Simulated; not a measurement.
Polymorphs of ReP3

Theory: DFT PBE, scalar-relativistic, plane waves, PAW. Settings: cutoff 420 eV, Γ-centred meshes no coarser than 0.19 Å⁻¹ for metals and 0.3 Å⁻¹ for insulators (2π included), Gaussian smearing.

Temperature and zero-point effects are left out. Larger cells and other orderings weren't all tried, so the list isn't exhaustive. For metals, differences of a few meV/atom aren't resolved. Spin–orbit coupling is left out. No run is spin-polarised.

```
#                    started from         space group  atoms  V (Å³/atom)  ΔE (meV/atom)  gap on mesh (eV)
1                   database cell       Pnma (No. 62)     16         15.7              0              0.14
2                      Na3As type  P6_3/mmc (No. 194)      8         14.8            573              0.00
3  sites of a reported RuBr3 cell  P6_3/mcm (No. 193)      8         16.7            758              0.00
4                       ReO3 type     Pm-3m (No. 221)      4         25.1           1062              0.00
5               Cu3Au (L1_2) type     Pm-3m (No. 221)      4         14.0           1198              0.00
```

The lowest structure: Space group Pnma (No. 62), orthorhombic, a = 15.452 Å, b = 3.147 Å, c = 5.163 Å. Re is coordinated by 6 P at 2.37–2.47 Å; P on Wyckoff site c (4 atoms of the primitive cell) has 3 P at 2.22 Å and 1 Re at 2.37 Å; P on Wyckoff site c (4 atoms of the primitive cell) has 2 P at 2.22–2.24 Å and 2 Re at 2.37 Å; P on Wyckoff site c (4 atoms of the primitive cell) is coordinated by 1 P at 2.24 Å and 3 Re at 2.37–2.47 Å. Its energy against the elements is -0.360 eV/atom. Formation energies are uncorrected and refer to the lowest elemental structures computed at the same level.

Space group Pnma (No. 62). a = 15.452 Å, b = 3.147 Å, c = 5.163 Å, α = 90.00°, β = 90.00°, γ = 90.00°
```json
{"atom": "Re", "site": "4c", "symmetry": ".m.", "x": "0.6503", "y": "0.2500", "z": "0.3501"}
{"atom": "P", "site": "4c", "symmetry": ".m.", "x": "0.5131", "y": "0.2500", "z": "0.1468"}
{"atom": "P", "site": "4c", "symmetry": ".m.", "x": "0.8818", "y": "0.2500", "z": "0.1787"}
{"atom": "P", "site": "4c", "symmetry": ".m.", "x": "0.7928", "y": "0.2500", "z": "0.5223"}
```

The second: Space group P6_3/mmc (No. 194), hexagonal, a = 4.280 Å, c = 7.468 Å. Re has 5 P at 2.47–2.57 Å and 6 P at 2.73 Å; around P on Wyckoff site b (2 atoms of the primitive cell) lie 3 Re at 2.47 Å and 6 P at 2.73 Å; P on Wyckoff site f (4 atoms of the primitive cell) has 1 P at 2.32 Å, 4 Re at 2.57–2.73 Å and 6 P at 2.73–2.85 Å.

Run times: 9 of the runs behind this (inputs of 2 to 16 atoms) took 5.6 s to 18 min of wall time each (median 87 s), on one thread of various AMD EPYC and Arm Neoverse processors (where recorded). Launch command of the longest: `dft run input.yaml --threads 1 --pin off --max-ram 2560MiB --backend cpu --events-out ev --progress --plain --runs-dir out`. Some hosts were shared with other jobs. The program was a development build.
